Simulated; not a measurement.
# Na2Te under strains and displacements

Computed with DFT PBE, scalar-relativistic, plane waves, PAW.

Plane waves to 420 eV, a k mesh through Γ of 6×6×6 on the computed 3-atom cell and Gaussian smearing (0.02 eV); no spin polarisation.

Reference cell:

```
Na Te
1.0
     0.00000    3.65700    3.65700
     3.65700    0.00000    3.65700
     3.65700    3.65700    0.00000
Na Te
2 1
Cartesian
  1.8285 1.8285 1.8285
  5.4855 5.4855 5.4855
  0.0000 0.0000 0.0000
```

Each variant moves atoms of this cell by the vectors given, if any (Å), and then applies a symmetric strain (tensor components, Cartesian axes). The reference cell isn't relaxed at this level. Energies are per atom at zero smearing, counted from the lowest variant. Pressure is positive in compression.

1. strain (xx yy zz yz xz xy, %) -3.86 -2.67 5.74 0.00 -3.38 0.00; moves: Na1 (0.000, 0.129, 0.000); Na2 (0.000, -0.115, 0.000); Te3 (0.000, -0.013, 0.000)
2. strain (xx yy zz yz xz xy, %) 0.58 0.58 0.58 0.00 0.00 0.00
3. strain (xx yy zz yz xz xy, %) -1.92 -1.92 -1.92 0.00 0.00 0.00
4. no strain; moves: Na1 (0.045, 0.000, 0.000)
5. no strain; moves: Na1 (0.000, 0.225, 0.000)
6. strain (xx yy zz yz xz xy, %) -2.79 0.34 1.15 0.00 0.00 -6.00; moves: Na1 (-0.152, 0.048, 0.131); Na2 (-0.152, 0.048, -0.131); Te3 (0.305, -0.096, 0.000)

```json
{"result": "A", "ΔE (meV/atom)": "22.1", "P (GPa)": "0.28", "largest force (eV/Å)": "0.19", "gap on mesh (eV)": "1.85"}
{"result": "B", "ΔE (meV/atom)": "0.0", "P (GPa)": "-0.19", "largest force (eV/Å)": "0.00", "gap on mesh (eV)": "2.00"}
{"result": "C", "ΔE (meV/atom)": "8.6", "P (GPa)": "1.44", "largest force (eV/Å)": "0.00", "gap on mesh (eV)": "2.21"}
{"result": "D", "ΔE (meV/atom)": "12.8", "P (GPa)": "0.31", "largest force (eV/Å)": "0.34", "gap on mesh (eV)": "1.98"}
{"result": "E", "ΔE (meV/atom)": "0.4", "P (GPa)": "0.15", "largest force (eV/Å)": "0.07", "gap on mesh (eV)": "2.03"}
{"result": "F", "ΔE (meV/atom)": "100.9", "P (GPa)": "1.76", "largest force (eV/Å)": "1.04", "gap on mesh (eV)": "1.68"}
```

Q: Which variant gave which result?

A: A is 1, B is 2, C is 3, D is 5, E is 4, F is 6.

Spin-orbit coupling is left out, which matters for the bands of heavy elements.

Cost: 6 timed runs behind this (PBE single point; inputs of 3 atoms) took 5 to 60 s of wall time each (median 19 s), on one thread (processor not recorded). Launch command: `dft run input.yaml --threads 1 --pin off --max-ram 1331MiB --backend cpu --events-out ev --progress --plain --runs-dir out`. The program was a development build.
